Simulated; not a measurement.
# BaAgBi (P6_3/mmc): electronic heat capacity and spin susceptibility from the density of states

All numbers below come from an electronic-structure code, DFT PBE, scalar-relativistic, plane waves, PAW.

Cutoff 420 eV; k points 9×9×6 on the computed 6-atom cell (Γ-centred); Gaussian smearing, width 0.10 eV; no spin polarisation.

Relaxed cell: P6_3/mmc, a = 5.810 Å, b = 5.810 Å, c = 7.030 Å, α = 90.00°, β = 90.00°, γ = 120.00°, 6 atoms in the primitive cell. Whether it is the stable form of this composition wasn't checked.

The density of states at the Fermi level is 0.899 states/eV in the cell of 6 atoms (2 formula units; both spins, tetrahedra on a 14×14×9 mesh).

Task: What Sommerfeld coefficient and Pauli susceptibility does this give?

Result: Per formula unit N(E_F) = 0.450 states/eV. γ = (π²/3) k_B² N(E_F) N_A = 2.357 mJ/(mol K²) per state/eV, so γ = 1.1 mJ/(mol K²), a mole of formula units. χ_P = μ_B² N(E_F) N_A = 3.23×10⁻⁵ emu/mol per state/eV gives 1.5×10⁻⁵ emu/mol. This is the bare band result: a measured γ of the same phase is as a rule larger by a factor 1 + λ from phonons and spin fluctuations, the spin part of χ is larger by the Stoner factor, and a measured χ also holds orbital and core terms. N(E_F) at one energy is sensitive to the mesh where the density of states has sharp peaks.

Spin-orbit coupling is left out, which matters for the bands of heavy elements.

Cost: 1 run of about 2.4 core-minutes, on Arm Neoverse V2 (shared hosts).